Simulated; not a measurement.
Space group P3_221 (No. 154). a = 5.018 Å, b = 5.018 Å, c = 5.510 Å, α = 90.00°, β = 90.00°, γ = 120.00°
```json
{"atom": "Si", "site": "3a", "symmetry": ".2.", "x": "0.0000", "y": "0.4764", "z": "0.3333"}
{"atom": "O", "site": "6c", "symmetry": "1", "x": "0.1584", "y": "0.7440", "z": "0.5390"}
```

Equation of state of this SiO$_{2}$ structure (not necessarily the ground state), with shape and atoms relaxed at each volume where symmetry leaves them free. Theory: DFT PBE, scalar-relativistic, plane waves, PAW.

Settings: cutoff 420 eV, Γ-centred mesh 6×6×4 on the computed 9-atom cell, Gaussian smearing of 0.02 eV; no spin polarisation.

```tsv
V (Å³/atom)	E − E(largest V) (meV/atom)	P (GPa)	gap on mesh (eV)
11.749	9.47	5.78	6.05
12.150	-2.65	3.93	5.95
12.551	-10.44	2.39	5.85
12.951	-14.80	1.11	5.76
13.352	-16.23	0.03	5.68
13.752	-15.21	-0.83	5.60
14.153	-12.29	-1.61	5.49
14.687	0.00	-5.91	5.27
```

Problem. Does one Birch–Murnaghan curve describe these points?

Solution. Not well: the fit leaves 0.62 meV/atom rms, which suggests a change of structure or state along the series.

Wall time of the runs with 9 atoms in the input, where recorded: PBE cell relaxation, 23 s on 2 threads of Intel Xeon 6975P-C (Granite Rapids); PBE fixed-volume relaxation (7 runs), 27 to 50 s each on 2 threads of Arm Neoverse V2. Each time covers all that its run computed. The hosts were shared, so the times are rough. The program was a development build.
